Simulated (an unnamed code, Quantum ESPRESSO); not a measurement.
LaS: programs and potentials compared

```
La S
1.0
     0.00000    2.92700    2.92700
     2.92700    0.00000    2.92700
     2.92700    2.92700    0.00000
La S
1 1
Direct
  0.00000 0.00000 0.00000
  0.50000 0.50000 0.50000
```

Alike in all runs: task band structure; functional LDA; k mesh 8 × 8 × 8; occupations fermi-dirac, width 0.05 eV; no spin polarisation; no spin-orbit coupling. LDA stands for any of its common fits. Pressure is positive in compression and, in plane waves, holds the error of the finite cutoff, which the unnamed code's Pulay term estimates and takes out.

| program and potentials | plane-wave cutoff (eV) | notes | pressure (GPa) |
| --- | --- | --- | --- |
| Quantum ESPRESSO, GBRV 1.5 LDA | 612 | - | -3.75 |
| unnamed code, all-electron LAPW, scalar-relativistic | - | - | -3.75 |
| unnamed code, JTH PAW LDA | 840 | - | -3.53 |

The pressure spans -3.75 (Quantum ESPRESSO, GBRV 1.5 LDA) to -3.53 GPa (unnamed code, JTH PAW LDA), with all-electron results at -3.75.

Differences between rows come from potentials, basis sets and numerical settings, since the functional is the same but for its coding. Runs on potential files found faulty are left out.

Wall time of the runs with 2 atoms in the input: LDA band structure in the unnamed code (2 runs), 4.2 to 4.5 s each on 2 threads. They ran on Arm Neoverse V1 or Arm Neoverse V2. Each time covers all that its run computed. The hosts were shared, and the unnamed code was a development build. Quantum ESPRESSO was version 7.5.
